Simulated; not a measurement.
Cell and atoms are relaxed with the symmetry kept. Start:

Space group C2/c (No. 15). a = 6.596 Å, b = 4.163 Å, c = 7.384 Å, α = 90.00°, β = 107.32°, γ = 90.00°
```
atom site symmetry x y z
  Ca    4e         2  0.0000  0.8255  0.7500
   C    8f         1  0.7802  0.3595  0.5601
```

Method: DFT PBE, scalar-relativistic, plane waves, PAW.

Plane waves to 420 eV, a k mesh through Γ of 8×8×4 on the computed 6-atom cell and Gaussian smearing (0.02 eV); no spin polarisation.

**Question.** What does it relax to?

**Answer.** The volume rises by 0.17 Å³/atom to 16.30 Å³/atom, and the energy falls by 0.9 meV/atom. Final structure:
```cif
data_structure
_symmetry_space_group_name_H-M 'C2/c'
_symmetry_Int_Tables_number 15
_cell_length_a 6.6195
_cell_length_b 4.1560
_cell_length_c 7.4511
_cell_angle_alpha 90.000
_cell_angle_beta 107.405
_cell_angle_gamma 90.000
_cell_volume 195.60
loop_
_atom_site_label
_atom_site_type_symbol
_atom_site_symmetry_multiplicity
_atom_site_Wyckoff_symbol
_atom_site_fract_x
_atom_site_fract_y
_atom_site_fract_z
_atom_site_occupancy
Ca1 Ca 4 e 0.00000 0.82271 0.75000 1
C1 C 8 f 0.77948 0.35795 0.56146 1
```

Course of the relaxation (steps run on the plane waves of an earlier cell, and the basis is chosen afresh near the end, so energy and pressure can step there; trial steps that raised the energy were taken back; energies are free energies):

```tsv
step	E − E_final (meV/atom)	largest force component (eV/Å)	P (GPa)	V (Å³/atom)
1	0.9	0.339	1.04	16.13
2	0.7	0.060	-0.22	16.40
3	0.4	0.047	-0.10	16.31
4	0.3	0.011	0.03	16.29
5	0.3	0.005	0.01	16.29
6	0.2	0.016	-0.04	16.30
7	0.2	0.001	0.00	16.30
8	0.0	0.000	0.02	16.30
```

Cost: 1 run of about 1.3 core-minutes, on Arm Neoverse V1 (shared hosts).